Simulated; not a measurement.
All numbers below come from an electronic-structure code, DFT PBE, scalar-relativistic, plane waves, PAW. Settings: cutoff 420 eV, Γ-centred meshes spaced at most about 0.3 Å⁻¹ (2π included), Gaussian smearing. No spin polarisation.

Temperature and zero-point effects are left out.

Question: Order these relaxed structures of BaSrO2 by energy, lowest first, with the energy over the lowest of them.
A.

Space group P4/mmm (No. 123). a = 3.822 Å, b = 3.822 Å, c = 5.399 Å, α = 90.00°, β = 90.00°, γ = 90.00°
```json
{"atom": "Ba", "site": "1d", "symmetry": "4/mmm", "x": "0.5000", "y": "0.5000", "z": "0.5000"}
{"atom": "Sr", "site": "1a", "symmetry": "4/mmm", "x": "0.0000", "y": "0.0000", "z": "0.0000"}
{"atom": "O", "site": "1c", "symmetry": "4/mmm", "x": "0.5000", "y": "0.5000", "z": "0.0000"}
{"atom": "O", "site": "1b", "symmetry": "4/mmm", "x": "0.0000", "y": "0.0000", "z": "0.5000"}
```

B.

Space group R-3m:H (No. 166). a = 3.803 Å, b = 3.803 Å, c = 18.717 Å, α = 90.00°, β = 90.00°, γ = 120.00°
```tsv
atom	site	symmetry	x	y	z
Ba	3a	-3m	0.0000	0.0000	0.0000
Sr	3b	-3m	0.6667	0.3333	0.8333
O	6c	3m	0.0000	0.0000	0.7548
```

Answer: B (0 meV/atom), A (24 meV/atom). Counting O atoms around Ba and Sr (those within 1.25 times the shortest such distance or 1.15 times the sum of covalent radii): B has Ba 6, Sr 6; A has Ba 6, Sr 6. Origin: A and B, each reached from a Materials Project cell.

Cells relaxed within their symmetry can be saddle points. Some candidate types were left out of the draw beforehand, so a known form may be missing.
